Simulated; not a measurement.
# A point defect in C

Theory: DFT PBE+D3(BJ), scalar-relativistic, plane waves, PAW. (420 eV cutoff, 3×3×3 k-mesh, Gaussian smearing of 0.01 eV, collinear spin)

Host crystal, relaxed:

```yaml
crystal:
  lattice:
    - [2.13468, -1.23246, -0.01079]
    - [2.13468, 1.23246, -0.01079]
    - [-1.40161, 0.00000, 3.38107]
  atoms:
    - { symbol: C, position: [0.83337, 0.83337, 0.00011] }
    - { symbol: C, position: [0.16663, 0.16663, 0.99989] }
```

Supercell of 36 atoms, rows in host cell vectors: -3 3 0; 0 3 0; -2 1 -2. Atoms relax at the host's cell, keeping the symmetry that the supercell leaves at the site. The cell is small, so energies carry finite-size errors of tenths of an eV. The host is a metal. Atoms are taken from and returned to the elements' standard states.

The starting moments weren't kept.

The defect is a foreign atom on a C site at (0.833, 0.833, 0.000) of the host cell.

```json
{"charge": "0", "E_f at the valence band top (eV)": "4.80", "moment (μB)": "0.19", "largest move (Å)": "1.15", "atoms near the site": "3 C at 1.78 Å, 1 C at 2.14 Å, 3 C at 2.62 Å"}
```

(1) Which element is it? Judge by the nearest distance in charge 0 and covalent radii.
A. Mg
B. Ta
C. Ru
D. K
E. Co

Answers

(1) E. The nearest neighbour is C at 1.78 Å, and the summed covalent radii with C are 2.02 Å for Co, 2.79 Å for K, 2.17 Å for Mg, 2.22 Å for Ru, 2.46 Å for Ta, so Co fits best. Bonds can miss such sums by a tenth of an ångström or more.

Wall-clock times, where recorded: PBE+D3(BJ) single point (36 atoms), 6.6 s on 4 threads of Intel Xeon Platinum 8488C (Sapphire Rapids); PBE+D3(BJ) cell relaxation (2 atoms), 1.9 min on one thread of Intel Xeon at 2.3 GHz; PBE+D3(BJ) relaxation (36 atoms), 21 min on 4 threads of Arm Neoverse N1. Each time covers all that its run computed. The machines were shared, and the program was a development build.
